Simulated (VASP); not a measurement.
# V2O5 (Pmmn) in VASP: single point with PBE+D3(BJ)

Aim: the single point of V2O5 with PBE+D3(BJ).

Program: VASP 6.6.1. These are calculated values, not measurements. Logs are shortened: lines on timing, memory, paths and dates and some standing lists are left out, and cuts for length are marked.

**1. Starting point**

The structure is orthorhombic, space group Pmmn (No. 59). Conventional cell: a = 3.564 Å, b = 11.512 Å, c = 4.368 Å, α = 90.00°, β = 90.00°, γ = 90.00°. V (site symmetry m) has 2 O at 1.58 to 1.78 Å as nearest neighbours. O (site symmetry m) is surrounded by 1 V at 1.58 Å. O (site symmetry m) has 3 V at 1.88 to 2.02 Å as nearest neighbours. O (site symmetry mm2) is surrounded by 2 V at 1.78 Å.

**2. Single point, PBE+D3(BJ)**

File INCAR:

```
PREC = Accurate
ENCUT = 520
EDIFF = 1E-7
ISMEAR = 0
SIGMA = 0.1
LREAL = False
LASPH = True
NELM = 100
ALGO = Fast
ISIF = 2
LWAVE = False
LCHARG = True
GGA = PE
IVDW = 12
LELF = True
LVHAR = True
NBANDS = 69
```

File KPOINTS:

```
Automatic mesh
0
Gamma
  6 2 4
```

File POSCAR:

```
V2O5
1.0
    3.5640000000      0.0000000000      0.0000000000
    0.0000000000     11.5120000000      0.0000000000
    0.0000000000      0.0000000000      4.3680000000
V O
4 10
Direct
    0.0000000000      0.8511800000      0.1083000000
    0.0000000000      0.1488200000      0.1083000000
    0.5000000000      0.3511800000      0.8917000000
    0.5000000000      0.6488200000      0.8917000000
    0.0000000000      0.8543000000      0.4690000000
    0.0000000000      0.1457000000      0.4690000000
    0.5000000000      0.3543000000      0.5310000000
    0.5000000000      0.6457000000      0.5310000000
    0.0000000000      0.6811000000      0.9970000000
    0.0000000000      0.3189000000      0.9970000000
    0.5000000000      0.1811000000      0.0030000000
    0.5000000000      0.8189000000      0.0030000000
    0.0000000000      0.0000000000      0.9990000000
    0.5000000000      0.5000000000      0.0010000000
```

Potentials or basis: VASP PAW PBE potentials, release 64 (V_sv, O).

Run with:

```sh
$ cat potpaw_PBE.64/V_sv/POTCAR potpaw_PBE.64/O/POTCAR > POTCAR
$ mpirun -np 1 vasp_std > vasp.out
```

OUTCAR:

```text
PREC = Accurate
   ENCUT = 520
   EDIFF = 1E-7
   ISMEAR = 0
   LREAL = False
   LASPH = True
   NELM = 100
   ISIF = 2
   GGA = PE
   IVDW = 12
 IVDW          = 12

 ion  position               nearest neighbor table
   1  0.000  0.851  0.108-   5 1.58  13 1.78  12 1.88  12 1.88   9 2.02
   2  0.000  0.149  0.108-   6 1.58  13 1.78  11 1.88  11 1.88  10 2.02
   3  0.500  0.351  0.892-   7 1.58  14 1.78  10 1.88  10 1.88  11 2.02
   4  0.500  0.649  0.892-   8 1.58  14 1.78   9 1.88   9 1.88  12 2.02
   5  0.000  0.854  0.469-   1 1.58
   6  0.000  0.146  0.469-   2 1.58
   7  0.500  0.354  0.531-   3 1.58
   8  0.500  0.646  0.531-   4 1.58
   9  0.000  0.681  0.997-   4 1.88   4 1.88   1 2.02
  10  0.000  0.319  0.997-   3 1.88   3 1.88   2 2.02
  11  0.500  0.181  0.003-   2 1.88   2 1.88   3 2.02
  12  0.500  0.819  0.003-   1 1.88   1 1.88   4 2.02
  13  0.000  0.000  0.999-   1 1.78   2 1.78
  14  0.500  0.500  0.001-   3 1.78   4 1.78

  LATTYP: Found a simple orthorhombic cell.
 ALAT       =     3.5640000000
 B/A-ratio  =     1.2255892256
 C/A-ratio  =     3.2300785634

  Lattice vectors:

 A1 = (  -3.5640000000,   0.0000000000,   0.0000000000)
 A2 = (   0.0000000000,   0.0000000000,   4.3680000000)
 A3 = (   0.0000000000,  11.5120000000,   0.0000000000)

Analysis of symmetry for initial positions (statically):
=====================================================================
 Subroutine PRICEL returns:
 Original cell was already a primitive cell.

 Routine SETGRP: Setting up the symmetry group for a
 simple orthorhombic supercell.

 Subroutine GETGRP returns: Found  8 space group operations
 (whereof  4 operations were pure point group operations)
 out of a pool of  8 trial point group operations.

The static configuration has the point symmetry C_2v.
 The point group associated with its full space group is D_2h.

Analysis of symmetry for dynamics (positions and initial velocities):
=====================================================================
 Subroutine PRICEL returns:
 Original cell was already a primitive cell.

 Routine SETGRP: Setting up the symmetry group for a
 simple orthorhombic supercell.

 Subroutine GETGRP returns: Found  8 space group operations
 (whereof  4 operations were pure point group operations)
 out of a pool of  8 trial point group operations.

The dynamic configuration has the point symmetry C_2v.
 The point group associated with its full space group is D_2h.

 Subroutine INISYM returns: Found  8 space group operations
 (whereof  4 operations are pure point group operations),
 and found     1 'primitive' translations

----------------------------------------------------------------------------------------

                                     Primitive cell

  volume of cell :     179.2137

  direct lattice vectors                    reciprocal lattice vectors
     3.564000000  0.000000000  0.000000000     0.280583614  0.000000000  0.000000000
     0.000000000 11.512000000  0.000000000     0.000000000  0.086865879  0.000000000
     0.000000000  0.000000000  4.368000000     0.000000000  0.000000000  0.228937729

  length of vectors
     3.564000000 11.512000000  4.368000000     0.280583614  0.086865879  0.228937729

  position of ions in fractional coordinates (direct lattice)
     0.000000000  0.851180000  0.108300000
     0.000000000  0.148820000  0.108300000
     0.500000000  0.351180000  0.891700000
     0.500000000  0.648820000  0.891700000
     0.000000000  0.854300000  0.469000000
     0.000000000  0.145700000  0.469000000
     0.500000000  0.354300000  0.531000000
     0.500000000  0.645700000  0.531000000
     0.000000000  0.681100000  0.997000000
     0.000000000  0.318900000  0.997000000
     0.500000000  0.181100000  0.003000000
     0.500000000  0.818900000  0.003000000
     0.000000000  0.000000000  0.999000000
     0.500000000  0.500000000  0.001000000

  ion indices of the primitive-cell ions
   primitive index   ion index
                 1           1
                 2           2
                 3           3
                 4           4
                 5           5
                 6           6
                 7           7
                 8           8
                 9           9
                10          10
                11          11
                12          12
                13          13
                14          14

----------------------------------------------------------------------------------------

 KPOINTS: Automatic mesh

Automatic generation of k-mesh.
 Grid dimensions read from file:
 generate k-points for:    6    2    4

 Generating k-lattice:

  Cartesian coordinates                     Fractional coordinates (reciprocal lattice)
     0.046763936  0.000000000  0.000000000     0.166666667  0.000000000  0.000000000
     0.000000000  0.043432940  0.000000000     0.000000000  0.500000000  0.000000000
     0.000000000  0.000000000  0.057234432     0.000000000  0.000000000  0.250000000

  Length of vectors
     0.046763936  0.043432940  0.057234432

  Shift w.r.t. Gamma in fractional coordinates (k-lattice)
     0.000000000  0.000000000  0.000000000

 Subroutine IBZKPT returns following result:
 ===========================================

 Found     24 irreducible k-points:

 Following reciprocal coordinates:
            Coordinates               Weight
  0.000000  0.000000  0.000000      1.000000
  0.166667  0.000000  0.000000      2.000000
  0.333333  0.000000  0.000000      2.000000
  0.500000  0.000000  0.000000      1.000000
  0.000000  0.500000  0.000000      1.000000
  0.166667  0.500000  0.000000      2.000000
[... 16 lines left out ...]
  0.333333  0.500000  0.500000      2.000000
  0.500000  0.500000  0.500000      1.000000
   k-points           NKPTS =     24   k-points in BZ     NKDIM =     24   number of bands    NBANDS=     69
   number of dos      NEDOS =    301   number of ions     NIONS =     14
   total plane-waves  NPLWV =  80640
   dimension x,y,z NGX =    28 NGY =   90 NGZ =   32
   dimension x,y,z NGXF=    56 NGYF=  180 NGZF=   64
   ions per type =               4  10
   NGX,Y,Z   is equivalent  to a cutoff of  13.06, 13.00, 12.18 a.u.
   NGXF,Y,Z  is equivalent  to a cutoff of  26.12, 25.99, 24.36 a.u.
 SYSTEM =  unknown system
   PREC   = accura    normal or accurate (medium, high low for compatibility)
   ISTART =      0    job   : 0-new  1-cont  2-samecut
   ICHARG =      2    charge: 1-file 2-atom 10-const
   ISPIN  =      1    spin polarized calculation?
   LNONCOLLINEAR =      F non collinear calculations
   LSORBIT =      F    spin-orbit coupling
   LASPH  =      T    aspherical Exc in radial PAW
   ENCUT  =  520.0 eV  38.22 Ry    6.18 a.u.   6.63 21.40  8.12*2*pi/ulx,y,z
   NELM   =    100;   NELMIN=  2; NELMDL= -5     # of ELM steps
   EDIFF  = 0.1E-06   stopping-criterion for ELM
   LREAL  =      F    real-space projection
   EDIFFG = 0.1E-05   stopping-criterion for IOM
   NSW    =      0    number of steps for IOM
   IBRION =     -1    ionic relax: 0-MD 1-quasi-New 2-CG
   NFREE  =      0    steps in history (QN), initial steepest desc. (CG)
   ISIF   =      2    stress and relaxation
   ISYM   =      2    0-nonsym 1-usesym 2-fastsym
   POTIM  = 0.5000    time-step for ionic-motion
   TEBEG  =    0.0;   TEEND  =   0.0 temperature during run
   PSTRESS=    0.0 pullay stress
   NELECT =     112.0000    total number of electrons
   NUPDOWN=      -1.0000    fix difference up-down
   EMIN   =  10.00;   EMAX   =-10.00  energy-range for DOS
   EFERMI =   0.00;   METHOD = LEGACY
   ISMEAR =     0;   SIGMA  =   0.10  broadening in eV -4-tet -1-fermi 0-gaus
   EFERMI_NEDOS =   21; number of points for ismear=-14 and -15
   IALGO  =     68    algorithm
   IMIX   =      4    mixing-type and parameters
     AMIX     =   0.40;   BMIX     =  1.00
     AMIX_MAG =   1.60;   BMIX_MAG =  1.00
  volume/ion in A,a.u.               =      12.80        86.39
  Fermi-wavevector in a.u.,A,eV,Ry     =   1.399664  2.644982 26.654621  1.959059
  Thomas-Fermi vector in A             =   2.522701
   LORBIT       =      0    0 simple, 1 ext, 2 COOP (PROOUT), +10 PAW based schemes
   GGA     = PE    functional components
   LHFCALC =     F    Hartree Fock is set to
   AEXX    =    0.0000 exact exchange contribution
   IVDW    =    12    specifies the selected vdW correction
   LEPSILON=     F    determine dielectric tensor
   LRPA    =     F    only Hartree local field effects (RPA)
 non-spin polarized calculation
 RMM-DIIS sequential band-by-band and
 Gauss-broadening in eV      SIGMA  =   0.10
  energy-cutoff  :      520.00
  volume of cell :      179.21
 maximum number of plane-waves:      4858
 NGX is ok and might be reduce to    28
   NGX = 13   NGY = 43   NGZ = 17

 number of electron     111.9999985 magnetization

 Free energy of the ion-electron system (eV)
  ---------------------------------------------------
  ext. energy  EPLUGINS =         0.00000000
  ---------------------------------------------------
  free energy    TOTEN  =      -117.41794262 eV

  energy without entropy =     -117.41794262  energy(sigma->0) =     -117.41794262

 E-fermi :   1.5120     XC(G=0):  -9.7372

 val. band max:        0.8632723995   @ k =   0.5000   0.0000   0.5000
 cond. band min:       2.6696562109   @ k =   0.0000   0.0000   0.0000
 fundamental gap:      1.8063838114
 Fermi energy:         1.5119533917

 k-point     1 :       0.0000    0.0000    0.0000
  band No.  band energies     occupation
      1     -63.1432      2.00000
      2     -63.1412      2.00000
      3     -63.1302      2.00000
      4     -63.1281      2.00000
      5     -37.1925      2.00000
      6     -37.1901      2.00000
[... 60 lines left out ...]
     67       5.4033      0.00000
     68       5.6289      0.00000
[... 1631 lines left out ...]
     67       5.0832      0.00000
     68       5.0832      0.00000
 [bands above 68 left out]

------------------------ aborting loop because EDIFF is reached ----------------------------------------

 Edisp (eV)   -2.27501

 E8    (eV) :    -0.8447

  FORCE on cell =-STRESS in cart. coord.  units (eV):
  Direction    XX          YY          ZZ          XY          YZ          ZX
  --------------------------------------------------------------------------------------
  -------------------------------------------------------------------------------------
  Total       1.50318     2.79832     6.36230     0.00000     0.00000     0.00000
  in kB      13.43851    25.01708    56.87922     0.00000     0.00000     0.00000
  external pressure =       31.78 kB  Pullay stress =        0.00 kB

 VOLUME and BASIS-vectors are now :
 -----------------------------------------------------------------------------
  energy-cutoff  :      520.00
  volume of cell :      179.21
      direct lattice vectors                 reciprocal lattice vectors
     3.564000000  0.000000000  0.000000000     0.280583614  0.000000000  0.000000000
     0.000000000 11.512000000  0.000000000     0.000000000  0.086865879  0.000000000
     0.000000000  0.000000000  4.368000000     0.000000000  0.000000000  0.228937729

 POSITION                                       TOTAL-FORCE (eV/Angst)
 -----------------------------------------------------------------------------------
      0.00000      9.79878      0.47305        -0.000000      0.078571     -0.692901
      0.00000      1.71322      0.47305        -0.000000     -0.078571     -0.692901
      1.78200      4.04278      3.89495        -0.000000      0.078571      0.692901
      1.78200      7.46922      3.89495        -0.000000     -0.078571      0.692901
      0.00000      9.83470      2.04859         0.000000      0.040802      0.950780
      0.00000      1.67730      2.04859        -0.000000     -0.040802      0.950780
      1.78200      4.07870      2.31941         0.000000      0.040802     -0.950780
      1.78200      7.43330      2.31941         0.000000     -0.040802     -0.950780
      0.00000      7.84082      4.35490        -0.000000     -0.083637      0.038299
      0.00000      3.67118      4.35490        -0.000000      0.083637      0.038299
      1.78200      2.08482      0.01310        -0.000000     -0.083637     -0.038299
      1.78200      9.42718      0.01310        -0.000000      0.083637     -0.038299
      0.00000      0.00000      4.36363        -0.000000      0.000000     -0.108421
      1.78200      5.75600      0.00437        -0.000000      0.000000      0.108421
 -----------------------------------------------------------------------------------
    total drift:                                0.000000      0.000000      0.000000

  FREE ENERGIE OF THE ION-ELECTRON SYSTEM (eV)
  ---------------------------------------------------
  free  energy   TOTEN  =      -119.6929480257 eV

  energy  without entropy=     -119.6929480257  energy(sigma->0) =     -119.69294803
```

It took 11 min on 1 thread of Intel Xeon Platinum 8488C (Sapphire Rapids), shared host; peak memory 0.41 GiB.

What came out:

```
Free energy                : -119.6929 eV
Pressure                   : 3.2 GPa
Largest force              : 0.952 eV/Å
Band gap on the k mesh     : 1.81 eV, indirect (least direct gap 2.06 eV)
Dispersion energy per atom : -0.163 eV
```

Forces in eV/Å, atoms in the order of the input:
```
V    0.000  0.079 -0.693
V    0.000 -0.079 -0.693
V    0.000  0.079  0.693
V    0.000 -0.079  0.693
O    0.000  0.041  0.951
O    0.000 -0.041  0.951
O    0.000  0.041 -0.951
O    0.000 -0.041 -0.951
O    0.000 -0.084  0.038
O    0.000  0.084  0.038
O    0.000 -0.084 -0.038
O    0.000  0.084 -0.038
O    0.000  0.000 -0.108
O    0.000  0.000  0.108
```

Stress tensor (GPa, compression positive):
```
1.34 0.00 0.00
0.00 2.50 0.00
0.00 0.00 5.69
```

Levels at points of the mesh, in eV from the valence-band top:
| k point | band 53 | band 54 | band 55 | band 56 | band 57 | band 58 | band 59 | band 60 |
| --- | --- | --- | --- | --- | --- | --- | --- | --- |
| (0.00, 0.00, 0.00) | -0.92 | -0.75 | -0.67 | -0.60 | 1.81 | 1.96 | 3.25 | 3.34 |
| (0.50, 0.00, 0.00) | -0.68 | -0.68 | -0.58 | -0.58 | 2.33 | 2.33 | 3.02 | 3.02 |
| (0.00, 0.50, 0.00) | -0.75 | -0.75 | -0.67 | -0.67 | 1.88 | 1.88 | 3.30 | 3.30 |
| (0.50, 0.50, 0.00) | -0.65 | -0.65 | -0.51 | -0.51 | 2.40 | 2.40 | 3.00 | 3.00 |
| (0.00, 0.00, 0.50) | -0.69 | -0.39 | -0.26 | -0.13 | 1.93 | 2.09 | 3.34 | 3.40 |
| (0.50, 0.00, 0.50) | -0.17 | -0.17 | 0.00 | 0.00 | 2.36 | 2.36 | 3.12 | 3.12 |
| (0.00, 0.50, 0.50) | -0.55 | -0.55 | -0.19 | -0.19 | 2.01 | 2.01 | 3.37 | 3.37 |
| (0.50, 0.50, 0.50) | -0.05 | -0.05 | -0.01 | -0.01 | 2.41 | 2.41 | 3.08 | 3.08 |

A k mesh can miss the band edges.
